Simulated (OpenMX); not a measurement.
# PbO (Litharge) (P4/nmm) in OpenMX: further runs

One crystal, PbO (Litharge), is run at these levels: PBE; tasks: band structure, single point, equation of state.

All numbers are computed with OpenMX 3.8.5; they aren't measurements. Logs are shortened: lines on timing, memory, paths and dates and some standing lists are left out, and cuts for length are marked.

## Step 1: The crystal as given

It takes space group P4/nmm (No. 129, tetragonal). The conventional cell has a = 3.990 Å, b = 3.990 Å, c = 5.010 Å, α = 90.00°, β = 90.00°, γ = 90.00°. Pb (site symmetry 4mm) has 4 O at 2.33 Å as nearest neighbours. Around O (site symmetry -4m2) lie 4 Pb at 2.33 Å.

## Step 2: Band structure, PBE

Contents of PbO.dat:

```
System.CurrrentDirectory             ./
System.Name                          PbO
DATA.PATH                            ./DFT_DATA13
level.of.stdout                      1
level.of.fileout                     0
Species.Number                       2
<Definition.of.Atomic.Species
  Pb  Pb8.0-s3p2d2f2         Pb_PBE13
  O   O6.0-s3p2d2            O_PBE13
Definition.of.Atomic.Species>

Atoms.Number                         4
Atoms.SpeciesAndCoordinates.Unit     FRAC
<Atoms.SpeciesAndCoordinates
    1  Pb    0.5000000000    0.0000000000    0.7600000000   7.000  7.000
    2  Pb    0.0000000000    0.5000000000    0.2400000000   7.000  7.000
    3  O     0.5000000000    0.5000000000    0.0000000000   3.000  3.000
    4  O     0.0000000000    0.0000000000    0.0000000000   3.000  3.000
Atoms.SpeciesAndCoordinates>

Atoms.UnitVectors.Unit               Ang
<Atoms.UnitVectors
     3.9900000000    0.0000000000    0.0000000000
     0.0000000000    3.9900000000    0.0000000000
     0.0000000000    0.0000000000    5.0100000000
Atoms.UnitVectors>

scf.XcType                           GGA-PBE
scf.SpinPolarization                 off
scf.ElectronicTemperature            580.226
scf.energycutoff                     500.0
scf.maxIter                          100
scf.EigenvalueSolver                 band
scf.Kgrid                            7 7 7
scf.Mixing.Type                      rmm-diisk
scf.Init.Mixing.Weight               0.05
scf.Min.Mixing.Weight                0.001
scf.Max.Mixing.Weight                0.3
scf.Mixing.History                   25
scf.Mixing.StartPulay                8
scf.criterion                        1.0e-8
scf.stress.tensor                    on
MD.Type                              nomd
Band.dispersion                      on
Band.Nkpath                          9
<Band.kpath
   13   0.000000  0.000000  0.000000    0.000000  0.500000  0.000000  G X
   13   0.000000  0.500000  0.000000    0.500000  0.500000  0.000000  X M
   18   0.500000  0.500000  0.000000    0.000000  0.000000  0.000000  M G
   10   0.000000  0.000000  0.000000    0.000000  0.000000  0.500000  G Z
   13   0.000000  0.000000  0.500000    0.000000  0.500000  0.500000  Z R
   13   0.000000  0.500000  0.500000    0.500000  0.500000  0.500000  R A
   18   0.500000  0.500000  0.500000    0.000000  0.000000  0.500000  A Z
   10   0.000000  0.500000  0.000000    0.000000  0.500000  0.500000  X R
   10   0.500000  0.500000  0.000000    0.500000  0.500000  0.500000  M A
Band.kpath>
```

Potentials or basis: OpenMX 2013 PBE set, Pb8.0-s3p2d2f2, O6.0-s3p2d2, grid cutoff 500 Ry.

Started as:

```
> openmx PbO.dat -nt 1 > PbO.std
```

PbO.out:

```text
Required cutoff energy (Ryd) for 3D-grids = 500.0000
      Used cutoff energy (Ryd) for 3D-grids = 506.2252, 506.2252, 539.5388
  Num. of grids of a-, b-, and c-axes = 54, 54, 70

  Num.Grid1.    54
  Num.Grid2.    54
  Num.Grid3.    70

  Cell_Volume =    538.245025287849 (Bohr^3)
  GridVol     =      0.002636904886 (Bohr^3)
  Cell vectors (bohr) of the grid cell (gtv)
    gtv_a =  0.139629753601,  0.000000000000,  0.000000000000
    gtv_b =  0.000000000000,  0.139629753601,  0.000000000000
    gtv_c =  0.000000000000,  0.000000000000,  0.135250388611
    |gtv_a| =  0.139629753601
    |gtv_b| =  0.139629753601
    |gtv_c| =  0.135250388611

***********************************************************

***********************************************************
                  SCF history at MD= 1
***********************************************************

   SCF=   1  NormRD=  1.000000000000  Uele= -25.154774060039
   SCF=   2  NormRD=  4.183902542440  Uele= -24.908987396666
   SCF=   3  NormRD=  4.148301250563  Uele= -24.900028739204
   SCF=   4  NormRD=  2.054498376352  Uele= -24.394956075132
   SCF=   5  NormRD=  0.959625087725  Uele= -24.119840411092
   SCF=   6  NormRD=  0.721460117241  Uele= -24.071219111157
   SCF=   7  NormRD=  0.490660064335  Uele= -24.103718474875
   SCF=   8  NormRD=  0.338543791668  Uele= -24.115061606440
   SCF=   9  NormRD=  0.020930410208  Uele= -24.104727338244
   SCF=  10  NormRD=  0.017202827071  Uele= -24.102873770912
   SCF=  11  NormRD=  0.012178877129  Uele= -24.095530294973
   SCF=  12  NormRD=  0.000630964888  Uele= -24.095800321236
   SCF=  13  NormRD=  0.000228941040  Uele= -24.095729076820
   SCF=  14  NormRD=  0.000005634658  Uele= -24.095785359794
   SCF=  15  NormRD=  0.000000162450  Uele= -24.095783427837
   SCF=  16  NormRD=  0.000000018471  Uele= -24.095783536537
   SCF=  17  NormRD=  0.000000004425  Uele= -24.095783529525

***********************************************************
        Total energy (Hartree) at MD = 1
***********************************************************

  Uele.        -24.095783529525

  Ukin.         94.368406007157
  UH0.       -2099.685325441573
  UH1.           0.071273098668
  Una.         -72.196715678796
  Unl.         -16.064530943289
  Uxc0.        -17.927898663213
  Uxc1.        -17.927898663213
  Ucore.      1967.080413083307
  Uhub.          0.000000000000
  Ucs.           0.000000000000
  Uzs.           0.000000000000
  Uzo.           0.000000000000
  Uef.           0.000000000000
  UvdW           0.000000000000
  Utot.       -162.282277200951

  Note:
[... 19 lines left out ...]
  (see also PRB 72, 045121(2005) for the energy contributions)

  Chemical potential (Hartree)      -0.171613399871

***********************************************************
           Eigenvalues (Hartree) of SCF KS-eq.
***********************************************************

   Chemical Potential (Hatree) =  -0.17161339987069
   Number of States            =  40.00000000000008
   Eigenvalues
              Up-spin           Down-spin

   kloop=0
   k1=  -0.42857 k2=  -0.42857 k3=  -0.42857

    1   -0.85709374182303  -0.85709374182303
    2   -0.85607600923531  -0.85607600923531
    3   -0.77552295203121  -0.77552295203121
    4   -0.77458133173886  -0.77458133173886
    5   -0.77363719417267  -0.77363719417267
    6   -0.77270598752150  -0.77270598752150
[... 18 lines left out ...]
   25    0.00966637150573   0.00966637150573
   26    0.03833144987707   0.03833144987707
   [... 78 higher levels ...]

   kloop=1
   k1=  -0.42857 k2=  -0.42857 k3=  -0.28571

    1   -0.85709878217957  -0.85709878217957
    2   -0.85611887573924  -0.85611887573924
    3   -0.77556095918905  -0.77556095918905
    4   -0.77520034262456  -0.77520034262456
    5   -0.77315552003647  -0.77315552003647
    6   -0.77235342275577  -0.77235342275577
[... 18 lines left out ...]
   25    0.03180074676792   0.03180074676792
   26    0.05272869784953   0.05272869784953
   [... 78 higher levels ...]

   [... 169 further k-points ...]

   kloop=171
   k1=   0.00000 k2=  -0.00000 k3=   0.00000

    1   -0.87058889495343  -0.87058889495343
    2   -0.84920582630673  -0.84920582630673
    3   -0.77963237770050  -0.77963237770050
    4   -0.77963237474732  -0.77963237474732
    5   -0.77718860879425  -0.77718860879425
    6   -0.77611506771121  -0.77611506771121
[... 18 lines left out ...]
   25    0.04462898961662   0.04462898961662
   26    0.04462899356915   0.04462899356915
   [... 78 higher levels ...]

***********************************************************
                   Mulliken populations
***********************************************************

  Total spin moment (muB)   0.000000000

                    Up spin      Down spin     Sum           Diff
      1   Pb      6.745759671  6.745759671  13.491519341   0.000000000
      2   Pb      6.745759671  6.745759671  13.491519341   0.000000000
      3    O      3.254240330  3.254240330   6.508480660   0.000000000
      4    O      3.254240329  3.254240329   6.508480658   0.000000000

 Sum of MulP: up   =    20.00000 down          =    20.00000
              total=    40.00000 ideal(neutral)=    40.00000

  Decomposed Mulliken populations

    1   Pb          Up spin      Down spin     Sum           Diff
            multiple
  s           0    0.911193517  0.911193517   1.822387034   0.000000000
   sum over m      0.911193517  0.911193517   1.822387034   0.000000000
  s           1    0.002777925  0.002777925   0.005555850   0.000000000
   sum over m      0.002777925  0.002777925   0.005555850   0.000000000
  s           2   -0.000679396 -0.000679396  -0.001358792   0.000000000
   sum over m     -0.000679396 -0.000679396  -0.001358792   0.000000000
   sum over m+mul  0.913292046  0.913292046   1.826584091   0.000000000
  px          0    0.193011243  0.193011243   0.386022487   0.000000000
  py          0    0.193011587  0.193011587   0.386023175   0.000000000
  pz          0    0.276739444  0.276739444   0.553478887   0.000000000
   sum over m      0.662762274  0.662762274   1.325524549   0.000000000
  px          1    0.006343315  0.006343315   0.012686631   0.000000000
  py          1    0.006343233  0.006343233   0.012686466   0.000000000
  pz          1    0.006111342  0.006111342   0.012222684   0.000000000
   sum over m      0.018797890  0.018797890   0.037595780   0.000000000
   sum over m+mul  0.681560165  0.681560165   1.363120329   0.000000000
  d3z^2-r^2   0    0.999835274  0.999835274   1.999670547   0.000000000
  dx^2-y^2    0    0.998656316  0.998656316   1.997312631   0.000000000
  dxy         0    0.999829621  0.999829621   1.999659242   0.000000000
  dxz         0    0.998837513  0.998837513   1.997675025   0.000000000
  dyz         0    0.998837517  0.998837517   1.997675034   0.000000000
   sum over m      4.995996240  4.995996240   9.991992480   0.000000000
  d3z^2-r^2   1    0.023618075  0.023618075   0.047236151   0.000000000
  dx^2-y^2    1    0.028304618  0.028304618   0.056609236   0.000000000
  dxy         1    0.012028778  0.012028778   0.024057556   0.000000000
  dxz         1    0.016773900  0.016773900   0.033547800   0.000000000
  dyz         1    0.016773935  0.016773935   0.033547869   0.000000000
   sum over m      0.097499306  0.097499306   0.194998613   0.000000000
   sum over m+mul  5.093495546  5.093495546  10.186991092   0.000000000
  f5z^2-3r^2  0    0.004853402  0.004853402   0.009706804   0.000000000
  f5xz^2-xr^2 0    0.002212716  0.002212716   0.004425433   0.000000000
  f5yz^2-yr^2 0    0.002212714  0.002212714   0.004425427   0.000000000
  fzx^2-zy^2  0    0.022489577  0.022489577   0.044979154   0.000000000
  fxyz        0    0.000686770  0.000686770   0.001373540   0.000000000
  fx^3-3*xy^2 0    0.005224699  0.005224699   0.010449397   0.000000000
  f3yx^2-y^3  0    0.005224711  0.005224711   0.010449421   0.000000000
   sum over m      0.042904588  0.042904588   0.085809176   0.000000000
  f5z^2-3r^2  1    0.001819379  0.001819379   0.003638757   0.000000000
  f5xz^2-xr^2 1    0.001402852  0.001402852   0.002805705   0.000000000
  f5yz^2-yr^2 1    0.001402858  0.001402858   0.002805717   0.000000000
  fzx^2-zy^2  1    0.006491111  0.006491111   0.012982221   0.000000000
  fxyz        1    0.000368977  0.000368977   0.000737954   0.000000000
  fx^3-3*xy^2 1    0.001511075  0.001511075   0.003022151   0.000000000
  f3yx^2-y^3  1    0.001511074  0.001511074   0.003022147   0.000000000
   sum over m      0.014507326  0.014507326   0.029014652   0.000000000
   sum over m+mul  0.057411914  0.057411914   0.114823828   0.000000000
[... 82 lines left out ...]
    4    O          Up spin      Down spin     Sum           Diff
            multiple
  s           0    0.944922268  0.944922268   1.889844536   0.000000000
   sum over m      0.944922268  0.944922268   1.889844536   0.000000000
  s           1   -0.012425515 -0.012425515  -0.024851029   0.000000000
   sum over m     -0.012425515 -0.012425515  -0.024851029   0.000000000
  s           2    0.000358804  0.000358804   0.000717609   0.000000000
   sum over m      0.000358804  0.000358804   0.000717609   0.000000000
   sum over m+mul  0.932855558  0.932855558   1.865711115   0.000000000
  px          0    0.770759805  0.770759805   1.541519610   0.000000000
  py          0    0.770759605  0.770759605   1.541519211   0.000000000
  pz          0    0.774210987  0.774210987   1.548421974   0.000000000
   sum over m      2.315730397  2.315730397   4.631460795   0.000000000
  px          1    0.002135409  0.002135409   0.004270818   0.000000000
  py          1    0.002135405  0.002135405   0.004270810   0.000000000
  pz          1   -0.001803638 -0.001803638  -0.003607276   0.000000000
   sum over m      0.002467176  0.002467176   0.004934352   0.000000000
   sum over m+mul  2.318197573  2.318197573   4.636395147   0.000000000
  d3z^2-r^2   0   -0.000412927 -0.000412927  -0.000825854   0.000000000
  dx^2-y^2    0    0.000159534  0.000159534   0.000319068   0.000000000
  dxy         0   -0.000450175 -0.000450175  -0.000900351   0.000000000
  dxz         0    0.000079467  0.000079467   0.000158934   0.000000000
  dyz         0    0.000079465  0.000079465   0.000158930   0.000000000
   sum over m     -0.000544637 -0.000544637  -0.001089273   0.000000000
  d3z^2-r^2   1   -0.000094589 -0.000094589  -0.000189179   0.000000000
  dx^2-y^2    1    0.000171899  0.000171899   0.000343798   0.000000000
  dxy         1    0.001713671  0.001713671   0.003427341   0.000000000
  dxz         1    0.000970428  0.000970428   0.001940856   0.000000000
  dyz         1    0.000970426  0.000970426   0.001940853   0.000000000
   sum over m      0.003731835  0.003731835   0.007463669   0.000000000
   sum over m+mul  0.003187198  0.003187198   0.006374396   0.000000000

***********************************************************
       xyz-coordinates (Ang) and forces (Hartree/Bohr)
***********************************************************

<coordinates.forces
  4
    1    Pb     1.99500   0.00000   3.80760   0.000000000894 -0.000000000803 -0.005726346392
    2    Pb     0.00000   1.99500   1.20240  -0.000000000722  0.000000000803  0.005726346392
    3     O     1.99500   1.99500   0.00000  -0.000000003706 -0.000000003632 -0.000000006277
    4     O     0.00000   0.00000   0.00000   0.000000003531  0.000000003632  0.000000006277
coordinates.forces>

***********************************************************
       Fractional coordinates of the final structure
***********************************************************

     1     Pb     0.50000000000000   0.00000000000000   0.76000000000000
     2     Pb     0.00000000000000   0.50000000000000   0.24000000000000
     3      O     0.50000000000000   0.50000000000000   0.00000000000000
     4      O     0.00000000000000   0.00000000000000   0.00000000000000
```

Run time: 18 min. Hardware: 1 thread of AMD EPYC, shared host; peak memory 2.3 GiB.

Results:

```
Free energy             : -4415.9257 eV
Pressure                : 4.0 GPa
Largest force           : 0.294 eV/Å
Band gap on the k mesh  : 1.33 eV, indirect (least direct gap 2.27 eV)
Band gap along the path : 1.05 eV, indirect (least direct gap 2.04 eV)
Mulliken charges        : Pb +0.51; O -0.51 e
```

Forces in eV/Å, atoms in the order of the input:
```
Pb   0.000  0.000 -0.294
Pb   0.000  0.000  0.294
O    0.000  0.000  0.000
O    0.000  0.000  0.000
```

Levels at the corners of the path, in eV from the valence-band top:
| point | band 17 | band 18 | band 19 | band 20 | band 21 | band 22 | band 23 | band 24 |
| --- | --- | --- | --- | --- | --- | --- | --- | --- |
| Γ | -1.70 | -1.64 | -1.64 | 0.00 | 2.31 | 5.46 | 5.47 | 5.47 |
| X | -3.00 | -3.00 | -1.73 | -1.73 | 3.32 | 3.32 | 6.54 | 6.54 |
| M | -1.71 | -1.71 | -0.99 | -0.99 | 1.05 | 1.05 | 5.28 | 5.28 |
| Γ | -1.70 | -1.64 | -1.64 | 0.00 | 2.31 | 5.46 | 5.47 | 5.47 |
| Z | -1.75 | -1.70 | -1.70 | -1.01 | 1.93 | 3.81 | 3.81 | 4.17 |
| R | -2.96 | -2.96 | -1.04 | -1.04 | 3.05 | 3.05 | 6.16 | 6.16 |
| A | -2.29 | -2.29 | -1.00 | -1.00 | 3.39 | 3.39 | 4.68 | 4.68 |
| Z|X | -1.75 | -1.70 | -1.70 | -1.01 | 1.93 | 3.81 | 3.81 | 4.17 |
| R|M | -2.96 | -2.96 | -1.04 | -1.04 | 3.05 | 3.05 | 6.16 | 6.16 |
| A | -2.29 | -2.29 | -1.00 | -1.00 | 3.39 | 3.39 | 4.68 | 4.68 |

Caveat: Mulliken charges move with the basis; spin-orbit coupling is left out, which as a rule narrows the gap of such compounds by several tenths of an eV; the mesh misses the band edges, which the band path finds closer together; the basis of atomic orbitals isn't converged, which shifts pressures, moduli and gaps.

## Step 3: Band structure, PBE

PbO.dat: that of step 2 with these lines changed.

```diff
@@ -4,7 +4,7 @@
 level.of.stdout                      1
-level.of.fileout                     0
+level.of.fileout                     1
 Species.Number                       2
 <Definition.of.Atomic.Species
-  Pb  Pb8.0-s3p2d2f2         Pb_PBE13
-  O   O6.0-s3p2d2            O_PBE13
+  Pb  Pb8.0-s3p2d2           Pb_PBE13
+  O   O6.0-s2p2              O_PBE13
 Definition.of.Atomic.Species>
@@ -46,11 +46,11 @@
 <Band.kpath
-   13   0.000000  0.000000  0.000000    0.000000  0.500000  0.000000  G X
-   13   0.000000  0.500000  0.000000    0.500000  0.500000  0.000000  X M
-   18   0.500000  0.500000  0.000000    0.000000  0.000000  0.000000  M G
-   10   0.000000  0.000000  0.000000    0.000000  0.000000  0.500000  G Z
-   13   0.000000  0.000000  0.500000    0.000000  0.500000  0.500000  Z R
-   13   0.000000  0.500000  0.500000    0.500000  0.500000  0.500000  R A
-   18   0.500000  0.500000  0.500000    0.000000  0.000000  0.500000  A Z
-   10   0.000000  0.500000  0.000000    0.000000  0.500000  0.500000  X R
-   10   0.500000  0.500000  0.000000    0.500000  0.500000  0.500000  M A
+    9   0.000000  0.000000  0.000000    0.000000  0.500000  0.000000  G X
+    9   0.000000  0.500000  0.000000    0.500000  0.500000  0.000000  X M
+   12   0.500000  0.500000  0.000000    0.000000  0.000000  0.000000  M G
+    7   0.000000  0.000000  0.000000    0.000000  0.000000  0.500000  G Z
+    9   0.000000  0.000000  0.500000    0.000000  0.500000  0.500000  Z R
+    9   0.000000  0.500000  0.500000    0.500000  0.500000  0.500000  R A
+   12   0.500000  0.500000  0.500000    0.000000  0.000000  0.500000  A Z
+    7   0.000000  0.500000  0.000000    0.000000  0.500000  0.500000  X R
+    7   0.500000  0.500000  0.000000    0.500000  0.500000  0.500000  M A
 Band.kpath>
```

Potentials or basis: OpenMX 2013 PBE set, Pb8.0-s3p2d2, O6.0-s2p2, grid cutoff 500 Ry.

Started as:

```
> openmx PbO.dat -nt 1 > PbO.std
```

It took 3.7 min on 1 thread of Intel Xeon 6975P-C (Granite Rapids), shared host; peak memory 1.7 GiB.

It converged, with:

```yaml
Free_energy: -4415.0497 eV
Pressure: 7.3 GPa
Largest_force: 0.856 eV/Å
Band_gap_on_the_k_mesh: 1.28 eV, indirect (least direct gap 2.20 eV)
Band_gap_along_the_path: 1.00 eV, indirect (least direct gap 1.95 eV)
Mulliken_charges: Pb +0.50; O -0.50 e
```

Forces in eV/Å, atoms in the order of the input:
```
Pb   0.000  0.000 -0.856
Pb   0.000  0.000  0.856
O    0.000  0.000  0.000
O    0.000  0.000  0.000
```

Levels at the corners of the path, in eV from the valence-band top:
```
point  band 18  band 19  band 20  band 21  band 22  band 23
    Γ    -1.55    -1.55    -0.02     2.25     5.39     5.44
    X    -3.05    -1.73    -1.73     3.34     3.34     6.53
    M    -1.73    -0.95    -0.95     1.00     1.00     5.19
    Γ    -1.55    -1.55    -0.02     2.25     5.39     5.44
    Z    -1.66    -1.66    -1.02     1.81     3.82     3.82
    R    -3.01    -0.99    -0.99     3.03     3.03     6.13
    A    -2.33    -0.94    -0.94     3.54     3.54     4.75
  Z|X    -1.66    -1.66    -1.02     1.81     3.82     3.82
  R|M    -3.01    -0.99    -0.99     3.03     3.03     6.13
    A    -2.33    -0.94    -0.94     3.54     3.54     4.75
```

Caveat: Mulliken charges move with the basis; spin-orbit coupling is left out, which as a rule narrows the gap of such compounds by several tenths of an eV; the mesh misses the band edges, which the band path finds closer together; the basis of atomic orbitals isn't converged, which shifts pressures, moduli and gaps.

(Continued in part 2 of 2.)
